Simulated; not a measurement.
## Stress against strain in RbH

```
CELL_PARAMETERS angstrom
0.00000 3.01850 3.01850
3.01850 0.00000 3.01850
3.01850 3.01850 0.00000
ATOMIC_POSITIONS crystal
Rb 0.00000 0.00000 0.00000
H 0.50000 0.50000 0.50000
```

Atoms are numbered in the order listed.

The cell is COD entry 9008709, as deposited and not checked against the literature; nothing was relaxed.

Computed with DFT, PBEsol, all-electron LAPW, scalar-relativistic.

Numerical set-up: a Γ-centred 9×9×9 k mesh, Fermi–Dirac smearing of 0.01 eV, basis error target 1 meV/atom, no spin polarisation.

The strain is applied along the Cartesian axes of the cell as listed (the other components stay zero). Fractional coordinates are held (clamped ions).

σ is the change of stress from the unstrained cell, whose pressure is -0.62 GPa (positive in compression); in σ tension is positive, so slopes are stress–strain coefficients at that pressure.

Only quantities that a quadratic follows smoothly over the whole series are listed; rougher ones are left out.

| εzz | σzz (GPa) | σxx (GPa) |
| --- | --- | --- |
| -0.0200 | -0.50 | -0.08 |
| -0.0100 | -0.23 | -0.04 |
| 0.0000 | 0.00 | 0.00 |
| 0.0200 | 0.39 | 0.08 |

Fit the series and read off the stiffness at zero strain.

Least-squares fits y = p0 + p1 x + p2 x² to the rows give σzz (GPa): p1 = 22.2, p2 = -140; σxx (GPa): p1 = 4, p2 = 6.5e-14. So C11 = 22 GPa and C12 = 4 GPa, which gives B = (C11 + 2 C12)/3 = 10 GPa.

One run, at εzz = 0.0100, is withheld. Predict its row.

The fits give 0.21, 0.04; the run gave 0.21, 0.04.

Timing: 5 timed runs behind this (inputs of 2 atoms) needed 4.3 to 4.5 s of wall time each (median 4.4 s), on one thread of Arm Neoverse V1 or Intel Xeon Platinum 8488C (Sapphire Rapids). Launch command: `dft run input.yaml --threads 1 --pin off --max-ram 3072MiB --backend cpu --events-out ev --progress --plain --runs-dir out`. The hosts were shared, so the times are rough. The program was a development build.
